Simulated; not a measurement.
# Debugging a calculation of Co₃Sn₂

The input below was meant for crystalline Co₃Sn₂, with PBEsol, plane waves and PAW.

```yaml
crystal:
  lattice:
    - [7.9803017609, 1.0e-10, 0.0]
    - [-3.9901508805, 6.9111440548, 0.0]
    - [0.0, 0.0, 9.5749701896]
  atoms:
    - { symbol: Co, position: [0.0, 0.0, 0.746357], spin: 1.25 }
    - { symbol: Co, position: [0.0, 0.0, 0.253643], spin: 1.25 }
    - { symbol: Co, position: [0.6666666667, 0.3333333333, 0.0], spin: 0.55 }
    - { symbol: Sn, position: [0.6666666667, 0.3333333333, 0.5] }
    - { symbol: Sn, position: [0.3333333333, 0.6666666667, 0.0] }
basis:
  ecutwfc: 420
kpoints:
  mp_grid: { grid: [3, 3, 2] }
hamiltonian:
  xc: pbesol
scf:
  occupations: { method: gaussian, width: 0.1 }
  max_iter: 64
output:
  forces: true
  stress: true
  eigenvalues: true
  populations: true
magnetization:
  spin_polarized: true
```

Command:

```bash
dft run input.yaml --threads 1 --pin off --max-ram 2560MiB --backend cpu --events-out ev --progress --plain --runs-dir out
```

From the log (HF is the Harris–Foulkes energy, dr2 the density residual in eV):

```text
SCF iter   4: HF=-27156.431410 eV  Δρ=2.69e-2 (↑2.69e-2 ↓1.65e-2) dr2=1.36e1  dr2_m=1.41e0  M=6.259 μB ∫|m|=8.292 μB
   ...
SCF 1 converged in 31 iterations: F = -27156.036762 eV  dr2 = 4.35e-8
Symmetry: 6 space group operations
Initial density: read from a saved state, or passed on in memory by an earlier SCF of this step, an earlier step, the calling program or the single point that the run made first
Starting moments: Σ|m| = 3.05 μB on 3 of 5 sites; this step starts from the density that it was given
SCF 2 converged in 10 iterations: F = -27156.179523 eV  dr2 = 6.48e-9
SCF 3 converged in 3 iterations: F = -27156.179523 eV  dr2 = 6.81e-9
an SCF from an earlier converged SCF that another search, or another magnetic order, replaced, along what its orbitals showed of its open shells (or to have them read), with 6 of the crystal's symmetry operations given up, reached no lower state that the run goes on to. This is no proof of a minimum
Symmetry: 3 space group operations
an SCF along what the orbitals of the run's state read of its open shells (or to have them read: on a GPU, or by another smearing), with 9 of the crystal's symmetry operations given up, reached no lower state that the run goes on to. This is no proof of a minimum
SCF iter   1: HF=-27156.179523 eV  Δρ=1.01e-6 (↑7.29e-8 ↓1.01e-6) dr2=6.81e-9  dr2_m=1.36e-9  M=5.000 μB ∫|m|=11.857 μB
SCF iter   2: HF=-27156.891266 eV  Δρ=3.43e-2 (↑4.50e-3 ↓3.43e-2) dr2=1.23e1  dr2_m=1.10e0  M=5.000 μB ∫|m|=9.297 μB
spin=Collinear: Resta preconditioning applied to the charge; magnetization (m = ρ↑ − ρ↓) channel mixes plain (no charge-response kernel on spin).
SCF iter   3: HF=-27156.162589 eV  Δρ=1.21e-2 (↑5.94e-4 ↓1.21e-2) dr2=1.04e0  dr2_m=1.71e-1  M=5.000 μB ∫|m|=11.209 μB
an SCF along what the orbitals of the run's state read of its open shells (or to have them read: on a GPU, or by another smearing), with 6 of the crystal's symmetry operations given up, reached no lower state that the run goes on to. This is no proof of a minimum
SCF converged after 3 iterations
Stability not told: the SCF's own minimisation came to no verdict on its close; the lowest value that the minimisation read is 2.2e-2 (residual 5.7e-4): no lower mode is shown, and none is ruled out
Magnetization: 5.0000 μB (42.0000 up, 37.0000 down)
Absolute magnetization: 11.8748 μB (∫|ρ↑−ρ↓|, with the PAW one-centre terms)
Per-site moments (μB) at R_I (Å): [(2.8268, 1.9460), (2.8268, 1.9460), (2.6901, 1.9005), (-1.3755, 1.9748), (-1.2776, 1.9005)]
Free energy (F): -27156.179523 eV
E sigma→0 (E₀):  -27156.134100 eV
Entropy (-TS):   -0.090845 eV (-18.169 meV/atom)
Fermi energy:    -1.084936 eV
--- Forces (eV/Å), atoms counted from 1 ---
  atom   1  Co     0.00000000     0.00000000    -0.02220681
  atom   2  Co     0.00000000     0.00000000     0.02220681
  atom   3  Co     0.00000000     0.00000000    -0.00000000
  atom   4  Sn    -0.00000000    -0.00000000     0.00000000
  atom   5  Sn    -0.00000000    -0.00000000     0.00000000
--- Stress (GPa, compression-positive) ---
       -1.501873      -0.000000      -0.000000
       -0.000000      -1.501873      -0.000000
       -0.000000      -0.000000      -1.387701
  P = ⅓ Tr σ = -1.4638 GPa (-14.638 kbar)
```

Problem. What is the cause?
A. A cutoff far under the potentials' need
B. Too few SCF iterations allowed
C. Two atoms' positions swapped
D. Lattice vectors in bohr read as angstrom
E. Starting moments far too small

Solution. D. Every length is 1.89 times too long, so the atoms are nearly free. The cure is the vectors in angstrom.

Mended input, as a difference (which also takes the mesh and iteration limit and starting moments of the reference run):

```diff
 crystal:
   lattice:
-    - [7.9803017609, 1.0e-10, 0.0]
-    - [-3.9901508805, 6.9111440548, 0.0]
-    - [0.0, 0.0, 9.5749701896]
+    - [4.2229921449, 0.0, 0.0]
+    - [-2.1114960725, 3.6572184775, 0.0]
+    - [0.0, 0.0, 5.066854]
   atoms:
-    - { symbol: Co, position: [0.0, 0.0, 0.746357], spin: 1.25 }
-    - { symbol: Co, position: [0.0, 0.0, 0.253643], spin: 1.25 }
-    - { symbol: Co, position: [0.6666666667, 0.3333333333, 0.0], spin: 0.55 }
+    - { symbol: Co, position: [0.0, 0.0, 0.746357], spin: 1.28 }
+    - { symbol: Co, position: [0.0, 0.0, 0.253643], spin: 1.28 }
+    - { symbol: Co, position: [0.66666667, 0.33333333, 0.0], spin: 0.61 }
 kpoints:
-  mp_grid: { grid: [3, 3, 2] }
+  mp_grid: { grid: [12, 12, 8] }
 scf:
-  max_iter: 64
```

With the mended input the run converges and gives a pressure of -5.88 GPa, a largest force of 0.002 eV/Å, no gap, site moments (μB) Co +1.14 (×2), Co +0.50. The faulty run's energy lay 4.44 eV per atom higher. The faulty run also carried warnings: stability check not made.

Time of the mended run: 2.3 min on 1 thread of Intel(R) Xeon(R) Platinum 8259CL CPU @ 2.50GHz (Skylake/Cascade Lake), on a shared host, peak memory 0.78 GiB.